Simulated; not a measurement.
# Compressing CdTe: a fit and a missing row

CdTe, P6_3mc, a = 4.676 Å, c = 7.668 Å. This isn't the usual stable structure of the compound. The program: PBE, PAW, 420 eV, Γ-centred 9×9×4 mesh on 4 atoms, Gaussian smearing 0.02 eV; no spin polarisation. Shape and atoms are relaxed at each volume; pressure is positive in compression.

```tsv
V (Å³/atom)	P (GPa)
31.937	?
33.026	4.08
34.115	2.47
35.204	1.12
36.292	-0.02
37.381	-0.98
38.470	-1.79
39.922	-2.67
```

Problem. Take V0 = 36.292 Å³/atom, count pressures from its P0 = -0.02 GPa, fit the third-order Birch–Murnaghan form to the other rows, and predict the missing pressure.

Solution. With the Eulerian strain f = ½[(V0/V)^(2/3) − 1] and y = (P − P0)/[3f(1 + 2f)^(5/2)], the form is the line y = B0 + 1.5 B0 (B0′ − 4) f. Rows (f, y): 0.03244, 36.0; 0.02105, 35.6; 0.01025, 35.2; -0.00976, 34.4; -0.01905, 34.1; -0.03079, 33.6. Means f = 0.0006900, y = 34.817; Σ(Δf)² = 0.003004, ΣΔfΔy = 0.1140; the slope is their ratio. y = 34.79 + 37.95 f GPa, so B0 = 34.8 GPa and B0′ = 4 + 2 × (37.95)/(3 × 34.79) = 4.73. At V = 31.937, f = 0.04448, y = 36.48 and P = 6.00 GPa. The run gave 6.01 GPa, so the fit is 0.01 GPa too low, a small miss on the scale of the series.

Wall times with 4 atoms in the input, where recorded: PBE cell relaxation, 25 s on 4 threads of Arm Neoverse V2; PBE fixed-volume relaxation (7 runs), 31 to 48 s each on one thread of AMD EPYC 7R32 (Zen 2). This isn't a like-for-like benchmark. The hosts were shared with other jobs. The program was a development build.
